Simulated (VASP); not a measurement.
# ZrP under changes of volume

One of the cells (19.087 Å³/atom); the others are scaled copies at fixed shape and fractional positions:

```
Zr P
1.0
     3.73327    0.00000    0.00000
    -1.86664    3.23311    0.00000
     0.00000    0.00000   12.65101
Zr P
4 4
Direct
  0.33333 0.66667 0.11585
  0.66667 0.33333 0.61585
  0.66667 0.33333 0.88415
  0.33333 0.66667 0.38415
  0.00000 0.00000 0.00000
  0.00000 0.00000 0.50000
  0.33333 0.66667 0.75000
  0.66667 0.33333 0.25000
```

The cell comes from a database or a generator and needn't be the stable form of this composition.

- Program: VASP 6.6.1
- Functional: PBE
- Potentials or basis: VASP PAW PBE potentials, release 64 (Zr_sv, P)
- Cutoff: 520 eV
- k mesh: 8 × 8 × 2
- Occupations: fermi-dirac, width 0.05 eV
- Spin: no spin polarisation

```tsv
volume (Å³/atom)	energy over the lowest point (meV/atom)	pressure (GPa)	largest force (eV/Å)
17.590	28.11	9.4	0.040
17.965	?	?	?
18.339	0.00	2.7	0.067
19.087	0.19	-2.7	0.091
19.462	9.23	-5.1	0.103
19.836	23.47	-7.2	0.113
```

What does the run at 17.965 Å³/atom give?

Energy over the lowest point 10.15 meV/atom; pressure 5.9 GPa; largest force 0.054 eV/Å.

Worked out: A Birch-Murnaghan fit of order 3 (a polynomial in V^(-2/3)) to the other rows has its minimum at 18.70 Å³/atom with B0 = V·E''(V) = 137 GPa and B' = 4.1 at fixed shape and positions, which overstates the stiffness. It gives 10.13 meV/atom at 17.965 Å³/atom, against the run's 10.15, and -dE/dV = 6.0 GPa, against 5.9.

Energies are extrapolated to zero smearing.

Time and hardware: 6 timed runs behind this (PBE equation of state; inputs of 8 atoms) took 3 to 4 min of wall time each (median 3.7 min), on one MPI rank of AMD EPYC 7R43 (Zen 3). Launch command: `mpirun -np 1 vasp_std > vasp.out`. The hosts were shared with other jobs.
